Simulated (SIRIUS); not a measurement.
CsH:

```
Cs H
1.0
     0.00000    3.18800    3.18800
     3.18800    0.00000    3.18800
     3.18800    3.18800    0.00000
Cs H
1 1
Direct
  0.00000 0.00000 0.00000
  0.50000 0.50000 0.50000
```

- Program: SIRIUS 7.10.0
- Task: single point
- Functional: PBEsol
- Potentials or basis: PseudoDojo 0.4.1 PBEsol standard (scalar relativistic)
- Cutoff: 983 eV
- Density cutoff: 3932 eV
- k mesh: 7 × 7 × 7
- Occupations: fermi-dirac, width 0.05 eV
- Spin: no spin polarisation

On this cell: pressure -0.5 GPa; largest force zero by symmetry; band gap on the k mesh 2.41 eV.

The same run follows on a disturbed copy (atoms moved at random, drawn with an rms of 0.05 Å):

```
Cs H
1.0
     0.00000    3.18800    3.18800
     3.18800    0.00000    3.18800
     3.18800    3.18800    0.00000
Cs H
1 1
Direct
  0.00209 0.00962 0.00221
  0.50240 0.49244 0.50701
```

Q: What does the disturbed cell give?

A: The energy moves by +0.6 meV/atom; pressure -0.5 GPa; largest force 0.032 eV/Å; band gap on the k mesh 2.41 eV.

Forces on the atoms (eV/Å):
```
Cs  -0.019  0.008 -0.025
H    0.019 -0.008  0.025
```

Caveats: spin-orbit coupling is left out, which moves the levels of the heavy elements; an odd mesh through Γ misses points on the zone boundary, where band edges often lie.

Run times: of two timed runs behind this (PBEsol single point; inputs of 2 atoms), the shorter needed 38 s of wall time and the longer 4.6 min, on one thread of Arm Neoverse V2. The hosts were shared, so the times are rough.
